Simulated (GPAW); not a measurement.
Runs of GPAW 26.7.0 on In2Au. It takes space group Fm-3m (No. 225, cubic). The conventional cell has a = 6.502 Å, b = 6.502 Å, c = 6.502 Å, α = 90.00°, β = 90.00°, γ = 90.00°. Au (site symmetry m-3m) is surrounded by 8 In at 2.82 Å. In (site symmetry -43m) has 4 Au at 2.82 Å as nearest neighbours. 

```csv
task,level,potentials or basis,cell,optimizer,fmax,max steps,convergence,band path,gap on the mesh (eV),pressure (GPa),relaxed volume (Å³/atom)
relaxation of cell and atoms,PBEsol+D3(BJ),"PAW data sets generated in the run's folder for this functional, pw",relaxed,BFGS,0.02 eV/Å,60,density=1e-05 forces=0.0001,-,none,0.0,22.31
relaxation of cell and atoms,PBEsol+D4,"PAW data sets generated in the run's folder for this functional, pw",relaxed,BFGS,0.02 eV/Å,60,density=1e-05 forces=0.0001,-,none,0.0,(a)
relaxation of cell and atoms,PBEsol+D3,"PAW data sets generated in the run's folder for this functional, pw",relaxed,BFGS,0.02 eV/Å,60,density=1e-05 forces=0.0001,-,none,0.0,22.58
relaxation of cell and atoms,PBEsol+D3(BJ)+ATM,"PAW data sets generated in the run's folder for this functional, pw",relaxed,BFGS,0.02 eV/Å,60,density=1e-05 forces=0.0001,-,none,0.1,22.41
relaxation of cell and atoms,PBEsol,"PAW data sets generated in the run's folder for this functional, pw",relaxed,BFGS,0.02 eV/Å,60,density=1e-05 forces=0.0001,-,none,0.1,23.28
band structure,LDA,"the program's PAW data sets (release 1.2.1) made for this functional, pw",as given,-,-,-,-,"GXWKGLUWLK,UX",-,-1.1,-
single point,PBEsol,"PAW data sets generated in the run's folder for this functional, pw",as given,-,-,-,-,-,none,(b),-
```

Alike in all rows: no spin polarisation; k mesh 7 × 7 × 7; cutoff (eV) 600; smearing fermi-dirac 0.05 eV.

Problem. Estimate the missing entries.

Solution. (a) 22.71; (b) 1.1.

Caveats: the real-space grid changes only in steps as the cell moves (some runs); pairwise dispersion overbinds metals, which lowers pressure and volume (some runs).

A k mesh can miss the band edges, and the runs leave out spin-orbit coupling on Au, In.

A gap of «none» marks a metal or a gap under the smearing width.

Not every run made on this cell is shown here.

Timing: 7 timed runs behind this (inputs of 3 atoms) needed 23 s to 3.3 min of wall time each (median 2.1 min), on one thread of various Arm Neoverse and Intel Xeon processors. Of these: PBEsol single point, 23 s; PBEsol cell relaxation, 1.7 min; PBEsol+D3 cell relaxation, 2.1 min; LDA band structure, 2.1 min; PBEsol+D3(BJ) cell relaxation, 2.7 min; PBEsol+D4 cell relaxation, 3.3 min. Each time covers all that its run computed. The hosts were shared with other jobs.
